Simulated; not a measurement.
**BiIO: frozen-core PAW against all-electron methods**

```
Bi I O
1.0
     3.98500    0.00000    0.00000
     0.00000    3.98500    0.00000
     0.00000    0.00000    9.12900
Bi I O
2 2 2
Direct
  0.00000 0.50000 0.13200
  0.50000 0.00000 0.86800
  0.00000 0.50000 0.66800
  0.50000 0.00000 0.33200
  0.00000 0.00000 0.00000
  0.50000 0.50000 0.00000
```

Atom numbers follow the list: Bi1, Bi2, I3, I4, O5, O6.

The conventional cell has a = 3.985 Å, b = 3.985 Å, c = 9.129 Å, α = 90.00°, β = 90.00°, γ = 90.00°. Bi (atom 1) has 4 O at 2.33 Å as nearest neighbours. I (atom 3) is surrounded by 4 Bi at 3.36 Å and 4 O at 3.63 Å. Around O (atom 5) lie 4 Bi at 2.33 Å.

The cell is COD entry 9009164, as deposited and not checked against the literature; nothing was relaxed.

Spin–orbit coupling is left out, though it moves levels of the heavy atoms by tenths of an eV or more.

All numbers are computed: DFT, PBE, PAW with the program's default frozen-core files, scalar-relativistic; DFT, PBE, all-electron LAPW, scalar-relativistic.

For PAW: a Γ-centred 5×5×3 k mesh, Fermi–Dirac smearing of 0.03 eV, cutoff 420 eV, no spin polarisation. LAPW targets a basis error of 1 meV/atom. The runs share mesh, smearing and spin set-up. Plane-wave (PAW) pressures include the program's estimate of the Pulay term.

Stress and pressure are positive in compression.

Levels count from the top of the valence band.

PAW results:

| quantity | PAW |
| --- | --- |
| pressure (GPa) | 3.92 |
| stress xx (GPa) | 3.90 |
| stress zz (GPa) | 3.97 |
| force on Bi1, z (eV/Å) | 0.549 |
| force on I3, z (eV/Å) | -0.114 |
| band gap (eV) | 1.555 |
| highest filled level at Z (eV) | -0.254 |
| lowest empty level at Z (eV) | 1.567 |
| highest filled level at R (eV) | -0.045 |
| lowest empty level at R (eV) | 3.877 |

(1) What does full-potential LAPW give for the same quantities?

Results:

(1) 
```csv
quantity,LAPW
pressure (GPa),3.93
stress xx (GPa),3.91
stress zz (GPa),3.97
"force on Bi1, z (eV/Å)",0.549
"force on I3, z (eV/Å)",-0.114
band gap (eV),1.556
highest filled level at Z (eV),-0.254
lowest empty level at Z (eV),1.567
highest filled level at R (eV),-0.045
lowest empty level at R (eV),3.876
```

Of two timed runs behind this (inputs of 6 atoms), the shorter took 26 s of wall time and the longer 58 s, on 2 threads (processor not recorded). The program was a development build.
